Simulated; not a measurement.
The system is LaAs2Ru2.

```
La Ru As
1.0
    -2.09034    2.09034    5.46388
     2.09034   -2.09034    5.46388
     2.09034    2.09034   -5.46388
La Ru As
1 2 2
Direct
  0.00000 0.00000 0.00000
  0.25000 0.75000 0.50000
  0.75000 0.25000 0.50000
  0.63769 0.63769 0.00000
  0.36231 0.36231 0.00000
```

The cell is a database's computed one.

| Quantity | Value |
| --- | --- |
| Program | unnamed code |
| Task | single point |
| Functional | PBE |
| Potentials or basis | built-in PAW |
| Cutoff | 420 eV (not typed: the program's choice for these potentials) |
| k mesh | 9 × 9 × 9 |
| Occupations | fermi-dirac, width 0.05 eV |
| Spin | no spin polarisation |

On this cell: pressure 1.9 GPa; largest force 0.359 eV/Å; band gap on the k mesh none (metal or under the smearing width).

The same run follows on a disturbed copy (atoms moved at random, drawn with an rms of 0.05 Å):

```
CELL_PARAMETERS angstrom
-2.09034 2.09034 5.46388
2.09034 -2.09034 5.46388
2.09034 2.09034 -5.46388
ATOMIC_POSITIONS crystal
La 0.99993 0.98563 0.99786
Ru 0.24821 0.76143 0.50591
Ru 0.75609 0.26271 0.52007
As 0.65219 0.64566 0.01384
As 0.35754 0.34706 0.98544
```

Q: What changes?

A: The energy (extrapolated to zero smearing) moves by +31.6 meV/atom; pressure 4.2 GPa; largest force 1.597 eV/Å; band gap on the k mesh none (metal or under the smearing width).

Forces in eV/Å, atoms in the order of the input:
```
La   0.075 -0.041  0.316
Ru  -0.945  0.855 -0.314
Ru  -0.575 -0.623  0.057
As   0.357 -0.618 -1.149
As   1.088  0.427  1.089
```

Stress tensor (GPa, compression positive):
```
4.98 0.04 1.32
0.04 3.59 1.84
1.32 1.84 4.08
```

Timing: of two timed runs behind this (PBE single point; inputs of 5 atoms), the shorter needed 11 s of wall time and the longer 90 s, on 2 threads of Arm Neoverse V1. Launch command: `dft run input.yaml --threads 2 --pin off --max-ram 5120MiB --backend cpu --events-out ev --progress --plain --runs-dir out`. The hosts were shared, so the times are rough. The program was a development build.
